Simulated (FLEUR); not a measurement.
# IrPt (R-3m) in FLEUR: notebook

One crystal, IrPt, is run at these levels: PBEsol; tasks: single point.

Program: FLEUR MaX-R8.1 (later development tree). These are calculated values, not measurements. Logs are shortened: lines on timing, memory, paths and dates and some standing lists are left out, and cuts for length are marked.

## (1) The crystal as given

It takes space group R-3m (No. 166, trigonal). The conventional cell has a = 2.738 Å, b = 2.738 Å, c = 13.270 Å, α = 90.00°, β = 90.00°, γ = 120.00°. Pt (site symmetry -3m) has 6 Ir at 2.72 Å and 6 Pt at 2.74 Å as nearest neighbours. Ir (site symmetry -3m) is surrounded by 6 Pt at 2.72 Å and 6 Ir at 2.74 Å.

The cell comes from a database or a generator and needn't be the stable form of this composition.

## (2) Single point, PBEsol

inp.xml

```xml
<?xml version="1.0" encoding="UTF-8" standalone="no"?>
<fleurInput fleurInputVersion="0.39">
   <comment>
      IrPt                                                                                                
   </comment>
   <calculationSetup>
      <cutoffs Kmax="4.52" Gmax="14.0" GmaxXC="14.0" numbands="0"/>
      <scfLoop itmax="60" minDistance="0.00001" maxIterBroyd="15" imix="Anderson" alpha="0.05" precondParam="0.0" spinf="2.0" sdNocoIR="T"/>
      <coreElectrons ctail="T" frcor="F" kcrel="0" coretail_lmax="0"/>
      <xcFunctional name="PBEs" relativisticCorrections="F"/>
      <magnetism jspins="1"/>
      <soc l_soc="F" theta="0.0" phi="0.0" spav="F"/>
      <expertModes spex="0" secvar="F"/>
      <geometryOptimization l_f="F" forcealpha="1.0" forcemix="BFGS" epsdisp="0.00001" epsforce="0.00001"/>
      <ldaU l_linMix="F" mixParam="0.05" spinf="1.0"/>
   </calculationSetup>
   <cell>
      <bzIntegration valenceElectrons="49.0" mode="hist" fermiSmearingEnergy="0.00183747">
         <kPointListSelection listName="default-1"/>
         <!-- k-points included here -->
         <xi:include xmlns:xi="http://www.w3.org/2001/XInclude" href="kpts.xml"> </xi:include>
      </bzIntegration>
      <!-- symmetry operations included here -->
      <xi:include xmlns:xi="http://www.w3.org/2001/XInclude" href="sym.xml"> </xi:include>
      <bulkLattice scale="1.0">
         <bravaisMatrix>
            <row-1>    2.5866947617520188     1.4934289170175272     8.3590450336881670</row-1>
            <row-2>   -2.5866947617520188     1.4934289170175272     8.3590450336881670</row-2>
            <row-3>    0.0000000000000000    -2.9868578340350544     8.3590450336881670</row-3>
         </bravaisMatrix>
      </bulkLattice>
   </cell>
   <atomSpecies>
[... 18 lines left out ...]
         <mtSphere radius="2.17" gridPoints="767" logIncrement="0.017"/>
         <atomicCutoffs lmax="9" lnonsphr="9"/>
         <electronConfig flipSpins="F">
            <coreConfig>(1s1/2) (2s1/2) (2p1/2) (2p3/2) (3s1/2) (3p1/2) (3p3/2) (4s1/2) (3d3/2) (3d5/2) (4p1/2) (4p3/2) (4d3/2) (4d5/2)</coreConfig>
            <valenceConfig>(4f5/2) (4f7/2) (5s1/2) (5p1/2) (5p3/2) (6s1/2) (5d3/2) (5d5/2)</valenceConfig>
            <stateOccupation state="(5d3/2)" spinUp="1.400000" spinDown="1.400000"/>
            <stateOccupation state="(5d5/2)" spinUp="2.100000" spinDown="2.100000"/>
         </electronConfig>
         <energyParameters s="6" p="6" d="5" f="5"/>
         <lo type="SCLO" l="0" n="5" eDeriv="0"/>
         <lo type="SCLO" l="0" n="5" eDeriv="1"/>
         <lo type="SCLO" l="1" n="5" eDeriv="0"/>
         <lo type="SCLO" l="1" n="5" eDeriv="1"/>
         <lo type="SCLO" l="3" n="4" eDeriv="0"/>
         <lo type="SCLO" l="3" n="4" eDeriv="1"/>
         <lo type="SCLO" l="2" n="5" eDeriv="2"/>
      </species>
   </atomSpecies>
   <atomGroups>
      <atomGroup species="Platinum (Pt)">
         <relPos label="                   1">1.000/2.000 1.000/2.000 1.000/2.000</relPos>
         <force calculate="T" relaxXYZ="TTT"/>
      </atomGroup>
      <atomGroup species="Iridium (Ir)">
         <relPos label="                   2">.0000000000 .0000000000 .0000000000</relPos>
         <force calculate="T" relaxXYZ="TTT"/>
      </atomGroup>
   </atomGroups>
   <output dos="F" band="F" slice="F">
      <checks vchk="F" cdinf="F"/>
      <bandDOS minEnergy="-.5*Htr" maxEnergy="0.5*Htr" sigma="0.015" storeEVData="T"/>
      <vacuumDOS vacdos="F" integ="F" star="F" nstars="0" locx1="0.0" locy1="0.0" locx2="0.0" locy2="0.0" nstm="0" tworkf="0.0"/>
      <unfoldingBand unfoldBand="F" supercellX="1" supercellY="1" supercellZ="1"/>
      <plotting iplot="0" polar="F">
         <plot TwoD="T" vec1="  1.0  0.0  0.0" vec2="  0.0  1.0  0.0" vec3="  0.0  0.0  1.0" zero="  0.0  0.0  0.0" file="plot"/>
      </plotting>
      <chargeDensitySlicing numkpt="0" minEigenval="0.0" maxEigenval="0.0" nnne="0" pallst="F"/>
      <specialOutput eonly="F"/>
      <moessbauerParams electricFieldGradient="T" isomerShift="T" coreHyperfine="T" valenceHyperfine="T"/>
      <magneticCircularDichroism mcd="F" energyLo="-10.0" energyUp="0.0"/>
   </output>
  <!-- We include the file relax.xml here to enable relaxations (see documentation) -->
  <xi:include xmlns:xi="http://www.w3.org/2001/XInclude" href="relax.xml"> <xi:fallback/> </xi:include>
</fleurInput>
```

crystal.txt

```
IrPt
&input cartesian=F /
1.3688199195  0.7902885490  4.4234161368
-1.3688199195  0.7902885490  4.4234161368
0.0000000000  -1.5805770980  4.4234161368
1.8897261246
1.0 1.0 1.0

2
78 0.5000000000  0.5000000000  0.5000000000
77 0.0000000000  0.0000000000  0.0000000000

&kpt div1=11 div2=11 div3=11 gamma=T /
```

Potentials or basis: all-electron, FLAPW.

Command:

```sh
inpgen -f crystal.txt -profile fastHighL
# inp.xml edited to the form shown
fleur_MPI
```

Log:

```text
Welcome to FLEUR        (www.flapw.de)
      MaX-Release 8.1          (www.max-centre.eu)

 ========== k-point set info ==========
 Selected k-point list: default-1
 k-point list type: mesh
 11 x 11 x 11
 Number of k points: 146

 ------------Calculation Setup---------------------------
 Number of MPI-tasks      :            1
 Number of PE/node        :            1
 Number of OMP-threads    :            1
 Most efficient MPI parallelization for:
           1           2          73         146
 Additional eigenvalue parallelization possible
 Number of basis functions:          423
 Approximate size of matrices (H+S) per k-point:         0.003 GB
 --------------------------------------------------------
 Iteration:     1   Distance:      27.96992941 me/bohr^3
 Iteration:     2   Distance:      19.36723973 me/bohr^3
 Iteration:     3   Distance:      12.84828241 me/bohr^3
 Iteration:     4   Distance:       8.47974859 me/bohr^3
 Iteration:     5   Distance:       5.47784814 me/bohr^3
 Iteration:     6   Distance:       3.88817850 me/bohr^3
 Iteration:     7   Distance:       1.63682519 me/bohr^3
 Iteration:     8   Distance:       0.90681640 me/bohr^3
 Iteration:     9   Distance:       0.17135341 me/bohr^3
 Iteration:    10   Distance:       0.13401733 me/bohr^3
 Iteration:    11   Distance:       0.01818609 me/bohr^3
 Iteration:    12   Distance:       0.01881317 me/bohr^3
 Iteration:    13   Distance:       0.00740920 me/bohr^3
 Iteration:    14   Distance:       0.00153474 me/bohr^3
 Iteration:    15   Distance:       0.00054436 me/bohr^3
 Iteration:    16   Distance:       0.00048153 me/bohr^3
 Iteration:    17   Distance:       0.00037528 me/bohr^3
 Iteration:    18   Distance:       0.00012045 me/bohr^3
 Iteration:    19   Distance:       0.00004651 me/bohr^3
 Iteration:    20   Distance:       0.00000854 me/bohr^3

 ********************************************************************
 Run finished successfully
 Stop message:
   all done
 ********************************************************************
```

Run time: 2.1 min. Hardware: 1 thread of AMD EPYC 9R45 (Zen 5), shared host; peak memory 0.1 GiB.

What came out:

| Item | Value |
| --- | --- |
| Free energy | -987628.5945 eV |
| Band gap on the k mesh | none (metal or under the smearing width) |
| Valence electrons inside the program's atomic spheres | Pt 15.74; Ir 28.11 (radii Pt 2.28, Ir 2.17 bohr) |

Levels at points of the mesh, in eV from the Fermi level:
| k point | band 23 | band 24 | band 25 | band 26 | band 27 | band 28 |
| --- | --- | --- | --- | --- | --- | --- |
| (0.00, 0.00, 0.00) | -1.56 | -1.56 | -0.74 | 0.53 | 0.53 | 6.75 |

Core levels (eV from the Fermi level):
```tsv
atom	levels
1 Pt	1s1/2 -78285.2, 2s1/2 -13740.4, 2p1/2 -13168.6, 2p3/2 -11440.3, 3s1/2 -3225.2, 3p1/2 -2968.8, 3p3/2 -2588.9, 4s1/2 -690.8, 3d3/2 -2162.4, 3d5/2 -2080.5, 4p1/2 -582.2, 4p3/2 -491.6, 4d3/2 -313.7, 4d5/2 -296.8, 4f5/2 -69.5, 4f7/2 -66.1
2 Ir	1s1/2 -75989.9, 2s1/2 -13279.7, 2p1/2 -12720.4, 2p3/2 -11093.5, 3s1/2 -3101.9, 3p1/2 -2851.5, 3p3/2 -2495.3, 4s1/2 -657.4, 3d3/2 -2077.5, 3d5/2 -2000.5, 4p1/2 -551.9, 4p3/2 -467.5, 4d3/2 -294.6, 4d5/2 -278.9
```

## (3) Single point, PBEsol

This run uses another cell than the first one, of 13.60 Å³/atom, 0.947 times its volume.

Changes to inp.xml since step 2:

```diff
@@ -26,5 +26,5 @@
          <bravaisMatrix>
-            <row-1>    2.5866947617520188     1.4934289170175272     8.3590450336881670</row-1>
-            <row-2>   -2.5866947617520188     1.4934289170175272     8.3590450336881670</row-2>
-            <row-3>    0.0000000000000000    -2.9868578340350544     8.3590450336881670</row-3>
+            <row-1>    2.5404938719632328     1.4667548206865064     8.2097443412715290</row-1>
+            <row-2>   -2.5404938719632328     1.4667548206865064     8.2097443412715290</row-2>
+            <row-3>    0.0000000000000000    -2.9335096417509581     8.2097443412715290</row-3>
          </bravaisMatrix>
@@ -34,3 +34,3 @@
       <species name="Platinum (Pt)" element="Pt" atomicNumber="78">
-         <mtSphere radius="2.28" gridPoints="803" logIncrement="0.017"/>
+         <mtSphere radius="2.28" gridPoints="791" logIncrement="0.017"/>
          <atomicCutoffs lmax="10" lnonsphr="10"/>
@@ -51,3 +51,3 @@
       <species name="Iridium (Ir)" element="Ir" atomicNumber="77">
-         <mtSphere radius="2.17" gridPoints="767" logIncrement="0.017"/>
+         <mtSphere radius="2.17" gridPoints="753" logIncrement="0.018"/>
          <atomicCutoffs lmax="9" lnonsphr="9"/>
```

crystal.txt

```
IrPt
&input cartesian=F /
1.3443714615  0.7761732251  4.3444096128
-1.3443714615  0.7761732251  4.3444096128
0.0000000000  -1.5523464504  4.3444096128
1.8897261246
1.0 1.0 1.0

2
78 0.5000000000  0.5000000000  0.5000000000
77 0.0000000000  0.0000000000  0.0000000000

&kpt div1=11 div2=11 div3=11 gamma=T /
```

Potentials or basis: all-electron, FLAPW.

Command:

```sh
inpgen -f crystal.txt -profile fastHighL
# inp.xml edited to the form shown
fleur_MPI
```

Run time: 2.1 min. Hardware: 1 thread of AMD EPYC 9R45 (Zen 5), shared host; peak memory 0.1 GiB.

It converged, with:

```yaml
Free_energy: -987628.4538 eV
Band_gap_on_the_k_mesh: none (metal or under the smearing width)
Valence_electrons_inside_the_program's_atomic_spheres: Pt 15.83; Ir 28.18 (radii Pt 2.28, Ir 2.17 bohr)
```

Levels at points of the mesh, in eV from the Fermi level:
```tsv
k point	band 21	band 22	band 23	band 24	band 25	band 26	band 27	band 28	band 29	band 30
(0.00, 0.00, 0.00)	-4.32	-4.30	-1.70	-1.70	-0.92	0.59	0.59	7.27	13.28	13.76
```

Core levels (eV from the Fermi level):
```csv
atom,levels
1 Pt,"1s1/2 -78285.3, 2s1/2 -13740.5, 2p1/2 -13168.8, 2p3/2 -11440.5, 3s1/2 -3225.4, 3p1/2 -2969.0, 3p3/2 -2589.1, 4s1/2 -691.0, 3d3/2 -2162.6, 3d5/2 -2080.7, 4p1/2 -582.3, 4p3/2 -491.8, 4d3/2 -313.9, 4d5/2 -297.0, 4f5/2 -69.7, 4f7/2 -66.3"
2 Ir,"1s1/2 -75990.0, 2s1/2 -13279.7, 2p1/2 -12720.5, 2p3/2 -11093.5, 3s1/2 -3102.0, 3p1/2 -2851.6, 3p3/2 -2495.4, 4s1/2 -657.5, 3d3/2 -2077.6, 3d5/2 -2000.6, 4p1/2 -552.0, 4p3/2 -467.6, 4d3/2 -294.7, 4d5/2 -279.0"
```

The run has no spin-orbit coupling, so splittings on Ir, Pt are missing.

## (4) Single point, PBEsol

This run uses another cell than the first one, of 12.84 Å³/atom, 0.895 times its volume.

Changes to inp.xml since step 3:

```diff
@@ -26,5 +26,5 @@
          <bravaisMatrix>
-            <row-1>    2.5404938719632328     1.4667548206865064     8.2097443412715290</row-1>
-            <row-2>   -2.5404938719632328     1.4667548206865064     8.2097443412715290</row-2>
-            <row-3>    0.0000000000000000    -2.9335096417509581     8.2097443412715290</row-3>
+            <row-1>    2.4925485353597172     1.4390735677942965     8.0548063747272547</row-1>
+            <row-2>   -2.4925485353597172     1.4390735677942965     8.0548063747272547</row-2>
+            <row-3>    0.0000000000000000    -2.8781471359665383     8.0548063747272547</row-3>
          </bravaisMatrix>
@@ -34,4 +34,4 @@
       <species name="Platinum (Pt)" element="Pt" atomicNumber="78">
-         <mtSphere radius="2.28" gridPoints="791" logIncrement="0.017"/>
-         <atomicCutoffs lmax="10" lnonsphr="10"/>
+         <mtSphere radius="2.28" gridPoints="777" logIncrement="0.017"/>
+         <atomicCutoffs lmax="9" lnonsphr="9"/>
          <electronConfig flipSpins="F">
@@ -51,3 +51,3 @@
       <species name="Iridium (Ir)" element="Ir" atomicNumber="77">
-         <mtSphere radius="2.17" gridPoints="753" logIncrement="0.018"/>
+         <mtSphere radius="2.17" gridPoints="741" logIncrement="0.018"/>
          <atomicCutoffs lmax="9" lnonsphr="9"/>
```

crystal.txt

```
IrPt
&input cartesian=F /
1.3189998820  0.7615249369  4.2624199718
-1.3189998820  0.7615249369  4.2624199718
0.0000000000  -1.5230498740  4.2624199718
1.8897261246
1.0 1.0 1.0

2
78 0.5000000000  0.5000000000  0.5000000000
77 0.0000000000  0.0000000000  0.0000000000

&kpt div1=11 div2=11 div3=11 gamma=T /
```

Command:

```sh
inpgen -f crystal.txt -profile fastHighL
# inp.xml edited to the form shown
fleur_MPI
```

Run time: 99 s. Hardware: 1 thread of AMD EPYC 9R45 (Zen 5), shared host; peak memory 0.09 GiB.

The run converged. Its results:

```yaml
Free_energy: -987628.0672 eV
Band_gap_on_the_k_mesh: none (metal or under the smearing width)
Valence_electrons_inside_the_program's_atomic_spheres: Pt 15.93; Ir 28.28 (radii Pt 2.28, Ir 2.17 bohr)
```

Levels at points of the mesh, in eV from the Fermi level:
```csv
k point,band 22,band 23,band 24,band 25,band 26,band 27,band 28,band 29
"(0.00, 0.00, 0.00)",-4.70,-1.85,-1.85,-1.09,0.65,0.65,7.86,13.07
```

Core levels (eV from the Fermi level):
| atom | levels |
| --- | --- |
| 1 Pt | 1s1/2 -78285.5, 2s1/2 -13740.7, 2p1/2 -13169.0, 2p3/2 -11440.7, 3s1/2 -3225.6, 3p1/2 -2969.2, 3p3/2 -2589.3, 4s1/2 -691.2, 3d3/2 -2162.8, 3d5/2 -2080.9, 4p1/2 -582.6, 4p3/2 -492.0, 4d3/2 -314.1, 4d5/2 -297.3, 4f5/2 -69.9, 4f7/2 -66.5 |
| 2 Ir | 1s1/2 -75990.1, 2s1/2 -13279.8, 2p1/2 -12720.6, 2p3/2 -11093.6, 3s1/2 -3102.1, 3p1/2 -2851.7, 3p3/2 -2495.5, 4s1/2 -657.7, 3d3/2 -2077.7, 3d5/2 -2000.7, 4p1/2 -552.1, 4p3/2 -467.7, 4d3/2 -294.8, 4d5/2 -279.1 |

The run has no spin-orbit coupling, so splittings on Ir, Pt are missing.

## (5) Single point, PBEsol

This run uses another cell than the first one, of 12.09 Å³/atom, 0.842 times its volume.

Changes to inp.xml since step 4:

```diff
@@ -26,5 +26,5 @@
          <bravaisMatrix>
-            <row-1>    2.4925485353597172     1.4390735677942965     8.0548063747272547</row-1>
-            <row-2>   -2.4925485353597172     1.4390735677942965     8.0548063747272547</row-2>
-            <row-3>    0.0000000000000000    -2.8781471359665383     8.0548063747272547</row-3>
+            <row-1>    2.4426841300981743     1.4102843399403691     7.8936668323548069</row-1>
+            <row-2>   -2.4426841300981743     1.4102843399403691     7.8936668323548069</row-2>
+            <row-3>    0.0000000000000000    -2.8205686800697105     7.8936668323548069</row-3>
          </bravaisMatrix>
@@ -34,3 +34,3 @@
       <species name="Platinum (Pt)" element="Pt" atomicNumber="78">
-         <mtSphere radius="2.28" gridPoints="777" logIncrement="0.017"/>
+         <mtSphere radius="2.28" gridPoints="761" logIncrement="0.017"/>
          <atomicCutoffs lmax="9" lnonsphr="9"/>
@@ -51,3 +51,3 @@
       <species name="Iridium (Ir)" element="Ir" atomicNumber="77">
-         <mtSphere radius="2.17" gridPoints="741" logIncrement="0.018"/>
+         <mtSphere radius="2.17" gridPoints="725" logIncrement="0.018"/>
          <atomicCutoffs lmax="9" lnonsphr="9"/>
```

crystal.txt

```
IrPt
&input cartesian=F /
1.2926127751  0.7462903336  4.1771485982
-1.2926127751  0.7462903336  4.1771485982
0.0000000000  -1.4925806673  4.1771485982
1.8897261246
1.0 1.0 1.0

2
78 0.5000000000  0.5000000000  0.5000000000
77 0.0000000000  0.0000000000  0.0000000000

&kpt div1=11 div2=11 div3=11 gamma=T /
```

Command:

```sh
inpgen -f crystal.txt -profile fastHighL
# inp.xml edited to the form shown
fleur_MPI
```

Wall time 98 s (1 thread of AMD EPYC 9R45 (Zen 5), shared host); peak memory 0.09 GiB.

Results (log left out):

| Quantity | Value |
| --- | --- |
| Free energy | -987627.3422 eV |
| Band gap on the k mesh | none (metal or under the smearing width) |
| Valence electrons inside the program's atomic spheres | Pt 16.06; Ir 28.39 (radii Pt 2.28, Ir 2.17 bohr) |

Levels at points of the mesh, in eV from the Fermi level:
```
           k point  band 23  band 24  band 25  band 26  band 27  band 28
(0.00, 0.00, 0.00)    -2.03    -2.03    -1.26     0.73     0.73     8.54
```

Core levels (eV from the Fermi level):
```csv
atom,levels
1 Pt,"1s1/2 -78285.7, 2s1/2 -13740.9, 2p1/2 -13169.2, 2p3/2 -11440.9, 3s1/2 -3225.8, 3p1/2 -2969.5, 3p3/2 -2589.6, 4s1/2 -691.5, 3d3/2 -2163.0, 3d5/2 -2081.1, 4p1/2 -582.8, 4p3/2 -492.2, 4d3/2 -314.3, 4d5/2 -297.5, 4f5/2 -70.2, 4f7/2 -66.7"
2 Ir,"1s1/2 -75990.2, 2s1/2 -13279.9, 2p1/2 -12720.7, 2p3/2 -11093.7, 3s1/2 -3102.2, 3p1/2 -2851.8, 3p3/2 -2495.6, 4s1/2 -657.8, 3d3/2 -2077.8, 3d5/2 -2000.8, 4p1/2 -552.2, 4p3/2 -467.9, 4d3/2 -294.9, 4d5/2 -279.2"
```

The run has no spin-orbit coupling, so splittings on Ir, Pt are missing.

## (6) Summary

```csv
cell,lmax,lnonsphr,gap on the mesh (eV)
"R-3m, 14.36 Å³/atom","Pt 10, Ir 9","Pt 10, Ir 9",none
"R-3m, 13.6 Å³/atom","Pt 10, Ir 9","Pt 10, Ir 9",none
"R-3m, 12.84 Å³/atom","Pt 9, Ir 9","Pt 9, Ir 9",none
"R-3m, 12.09 Å³/atom","Pt 9, Ir 9","Pt 9, Ir 9",none
```

Alike in all rows: task single point; level PBEsol; potentials or basis all-electron, FLAPW; no spin polarisation; k mesh 11 × 11 × 11; smearing fermi-dirac 0.05 eV; kmax 4.52 1/bohr.

Every run on the cell as given and a fine mesh finds a metal.

Compare energies only between runs with the same functional and basis.
